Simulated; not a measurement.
BN:

```
N B
1.0
     0.00000    3.49532    2.16609
     1.25163    0.00000    2.16609
     1.25163    3.49532    0.00000
N B
1 1
Cartesian
  1.2516 3.4953 2.8881
  1.2516 3.4953 0.0002
```

Measurements of this composition are mostly on another form, of space group No. 194.

Base run:

| Quantity | Value |
| --- | --- |
| Program | unnamed code |
| Functional | PBE |
| Potentials or basis | all-electron LAPW, scalar-relativistic |
| Cutoff | 525 eV (chosen from the basis error) |
| Basis error allowed | 0.001 eV/atom |
| k mesh | 13 × 13 × 13 |
| Occupations | fermi-dirac, width 0.05 eV |
| Spin | no spin polarisation |

Its results: band gap on the k mesh 3.90 eV, indirect (least direct gap 4.65 eV); pressure 3.2 GPa; largest force 0.010 eV/Å.

Question: The run is repeated on the same cell with these changes: functional from PBE to r2SCAN. What comes out?

Answer: Band gap on the k mesh 4.38 eV, indirect (least direct gap 5.28 eV); pressure -0.5 GPa; largest force 0.008 eV/Å.

r2SCAN gives the wider gap, since meta-GGAs in the generalised Kohn-Sham scheme recover part of the derivative discontinuity.

Caveats: an odd mesh through Γ misses points on the zone boundary, where band edges often lie (some runs); the mesh misses the band edges, which the band path finds closer together (some runs).

Wall time of the runs with 2 atoms in the input: PBE single point, 61 s on one thread of Intel Xeon Platinum 8259CL (Skylake/Cascade Lake); r2SCAN band structure, 82 s on one thread of Arm Neoverse V1. Each time covers all that its run computed. The hosts were shared with other jobs. The program was a development build.
